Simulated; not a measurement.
SnS:

```
Sn S
1.0
     0.00000    2.90000    2.90000
     2.90000    0.00000    2.90000
     2.90000    2.90000    0.00000
Sn S
1 1
Direct
  0.50000 0.50000 0.50000
  0.00000 0.00000 0.00000
```

Measurements of this composition are mostly on another form, of space group No. 62.

- Program: an electronic-structure code
- Task: relaxation of cell and atoms
- Functional: revPBE
- Potentials or basis: built-in PAW
- Cutoff: 420 eV (not typed: the program's choice for these potentials)
- k mesh: 8 × 8 × 8
- Occupations: fermi-dirac, width 0.05 eV
- Spin: no spin polarisation

At the start: volume 24.39 Å³/atom.

Problem. Where does the relaxation end?

Solution. It ends after 5 steps and the volume is 25.57 Å³/atom (+4.9 %); space group Fm-3m (No. 225, to 0.05 Å).

Step by step:
| step | energy change (eV) | largest force (eV/Å) | volume (Å³) |
| --- | --- | --- | --- |
| 1 | 0.0000 | 0.0000 | 48.78 |
| 2 | -0.0141 | 0.0000 | 52.29 |
| 3 | -0.0181 | 0.0000 | 51.23 |
| 4 | -0.0182 | 0.0000 | 51.15 |
| 5 | -0.0186 | 0.0000 | 51.15 |

Final structure:
```
CELL_PARAMETERS angstrom
0.00000 2.94622 2.94622
2.94622 0.00000 2.94622
2.94622 2.94622 0.00000
ATOMIC_POSITIONS crystal
Sn 0.50000 0.50000 0.50000
S 0.00000 0.00000 0.00000
```

Caveat: the plane-wave basis is chosen anew once the cell has moved, so the energies of steps on either side of that aren't comparable; the PAW data sets come from PBE, with cores solved anew for the run's functional, which leaves a small shift of forces and pressure.

The revPBE cell relaxation behind this (2 atoms in its input) needed 4.2 s of wall time on 2 threads of Arm Neoverse V1, with a peak memory of 0.32 GiB. The command was `dft run input.yaml --threads 2 --pin off --max-ram 5632MiB --backend cpu --events-out ev --progress --plain --runs-dir out`. The host was shared, so the time is rough. The program was a development build.
